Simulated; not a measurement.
CdTe, space group P6_3mc, a convergence test of the k-point mesh

With the DFT code, driven from Python.

Contents of `POSCAR_cdte`:
```text
CdTe
1.0
   4.63326715    0.00000000    0.00000000
  -2.31663358    4.01252706    0.00000000
   0.00000000    0.00000000    7.60243218
Cd Te
2 2
Direct
   0.33333333    0.66666667    0.00036456
   0.66666667    0.33333333    0.50036456
   0.33333333    0.66666667    0.37463544
   0.66666667    0.33333333    0.87463544
```

Run as a notebook:

In [1]:
```python
import dft as az
from ase.io import read
from tabulate import tabulate
```

In [2]:
```python
atoms = read('POSCAR_cdte', format='vasp')
system = az.Crystal.from_ase(atoms)
```

In [3]:
```python
system.resolved().tree()['lattice']
```
Out [3]:
```text
((4.63326715, 0.0, 0.0), (-2.31663358, 4.01252706, 0.0), (0.0, 0.0, 7.60243218))
```

In [4]:
```python
job = (
    system.calculation()
    .occupations('fixed')
    .basis(35 * az.Ry)
    .functional('PBEsol')
)

rows = []
for value in [(2, 2, 1), (3, 3, 2), (4, 4, 2), (5, 5, 3), (6, 6, 3), (7, 7, 4)]:
    data = job.kpoints(*value).run().report
    rows.append((value, data['free_energy_ev'] / len(data['lattice']['sites']), data['n_iterations'], data['n_kpoints']))
```

In [5]:
```python
print(tabulate(rows, headers=['mesh', 'F/atom (eV)', 'iterations', 'k-points'], floatfmt='.4f', tablefmt='plain'))
```
```text
mesh         F/atom (eV)    iterations    k-points
(2, 2, 1)     -7542.8786             8           2
(3, 3, 2)     -7543.1015             7           6
(4, 4, 2)     -7543.1484             7           8
(5, 5, 3)     -7543.1593             7          10
(6, 6, 3)     -7543.1625             7          14
(7, 7, 4)     -7543.1642             7          24
```

In [6]:
```python
# differences from the last row
for row in rows[:-1]:
    shift = 1000 * (row[1] - rows[-1][1])
    print(f'{row[0]}: {shift:+.2f} meV/atom' + ('  (within 5 meV)' if abs(shift) < 5 else ''))
```
```text
(2, 2, 1): +285.58 meV/atom
(3, 3, 2): +62.75 meV/atom
(4, 4, 2): +15.81 meV/atom
(5, 5, 3): +4.90 meV/atom  (within 5 meV)
(6, 6, 3): +1.74 meV/atom  (within 5 meV)
```

From 5×5×3 on it stays within 5 meV an atom of the value at 7×7×4; the first row (2×2×1) is off by 285.6 meV and the last but one by 1.74 meV.

Reading the output:
- This cell is a computed structure, which may not be the phase found in nature.
- Shifts are counted from the finest mesh, which is itself no proven limit.
- Wall time of the script: 22 s on 1 thread of Arm Neoverse V2 (shared host), peak memory 0.54 GiB.

(Lines on the test bed's own set-up are left out of the output.)
